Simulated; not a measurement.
NaTiO2:

```
Ti Na O
1.0
     1.50659    0.86983    5.39905
    -1.50659    0.86983    5.39905
     0.00000   -1.73966    5.39905
Ti Na O
1 1 2
Direct
  0.50000 0.50000 0.50000
  0.00000 0.00000 0.00000
  0.23620 0.23620 0.23620
  0.76380 0.76380 0.76380
```

The cell comes from a database or a generator and needn't be the stable form of this composition.

```yaml
Program: an electronic-structure code
Task: relaxation of cell and atoms
Functional: PBEsol
Dispersion: D3(BJ)
Potentials_or_basis: built-in PAW
Cutoff: "420 eV (not typed: the program's choice for these potentials)"
k_mesh: 10 × 10 × 10
Occupations: fermi-dirac, width 0.05 eV
Spin: no spin polarisation
```

At the start: volume 10.61 Å³/atom.

Question: Where does the relaxation end?

Answer: It ends after 7 steps and the volume is 10.01 Å³/atom (-5.7 %); space group R-3m (No. 166, to 0.05 Å).

Step by step:
```tsv
step	energy change (eV)	largest force (eV/Å)	volume (Å³)
1	0.0000	0.0284	42.45
2	-0.0748	0.1510	40.90
3	-0.0891	0.0576	40.11
4	-0.0893	0.0004	40.11
5	-0.0831	0.0002	40.11
6	-0.0835	0.0006	40.03
7	-0.0832	0.0006	40.03
```

Final structure:
```
Ti Na O
1.0
     1.46205    0.84412    5.40578
    -1.46205    0.84412    5.40578
     0.00000   -1.68823    5.40578
Ti Na O
1 1 2
Cartesian
  0.0000 0.0000 8.1087
  0.0000 0.0000 0.0000
  0.0000 0.0000 3.8525
  0.0000 0.0000 12.3649
```

Caveat: the plane-wave basis is chosen anew once the cell has moved, so the energies of steps on either side of that aren't comparable; the pressure holds a Pulay correction of +0.6 GPa for the finite cutoff; an odd number of electrons without spin polarisation forces a metal; a magnetic or distorted state may lie lower; pairwise dispersion overbinds metals, which lowers pressure and volume; the PAW data sets come from PBE, with cores solved anew for the run's functional, which leaves a small shift of forces and pressure.

Run time: the PBEsol+D3(BJ) cell relaxation behind this (4 atoms in its input) took 23 s of wall time on 2 threads of Arm Neoverse V1, with a peak memory of 0.41 GiB. Launch command: `dft run input.yaml --threads 2 --pin off --max-ram 5632MiB --backend cpu --events-out ev --progress --plain --runs-dir out`. The host was shared, and the program was a development build.
